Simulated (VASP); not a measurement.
The system is LaSb.

```
CELL_PARAMETERS angstrom
4.17050 0.00000 0.00000
0.00000 4.17050 0.00000
0.00000 0.00000 3.50371
ATOMIC_POSITIONS crystal
La 0.00000 0.00000 0.00000
Sb 0.50000 0.50000 0.50000
```

The cell comes from a database or a generator and needn't be the stable form of this composition.

```yaml
Program: VASP 6.6.1
Task: single point
Functional: PBE
Potentials_or_basis: VASP PAW PBE potentials, release 64 (La, Sb)
Cutoff: 520 eV
k_mesh: 7 × 7 × 8
Occupations: fermi-dirac, width 0.05 eV
Spin: no spin polarisation
```

On this cell: pressure -0.1 GPa; largest force under 0.003 eV/Å; band gap on the k mesh none (metal or under the smearing width).

The same run follows on a disturbed copy (atoms moved at random, drawn with an rms of 0.05 Å):

```
CELL_PARAMETERS angstrom
4.17050 0.00000 0.00000
0.00000 4.17050 0.00000
0.00000 0.00000 3.50371
ATOMIC_POSITIONS crystal
La 0.99562 0.99092 0.99844
Sb 0.51019 0.50122 0.50144
```

**Question.** What does the disturbed cell give?

**Answer.** The energy (extrapolated to zero smearing) moves by +4.4 meV/atom; pressure 0.0 GPa; largest force 0.238 eV/Å; band gap on the k mesh none (metal or under the smearing width).

Forces in eV/Å, atoms in the order of the input:
```
La   0.194  0.138  0.007
Sb  -0.194 -0.138 -0.007
```

Stress tensor (GPa, compression positive):
```
 0.09  0.13  0.01
 0.13  0.12  0.01
 0.01  0.01 -0.33
```

Of two timed runs behind this (PBE single point; inputs of 2 atoms), the shorter took 41 s of wall time and the longer 2.5 min, on one MPI rank of Intel Xeon Platinum 8488C (Sapphire Rapids). Launch command: `mpirun -np 1 vasp_std > vasp.out`. The hosts were shared with other jobs.
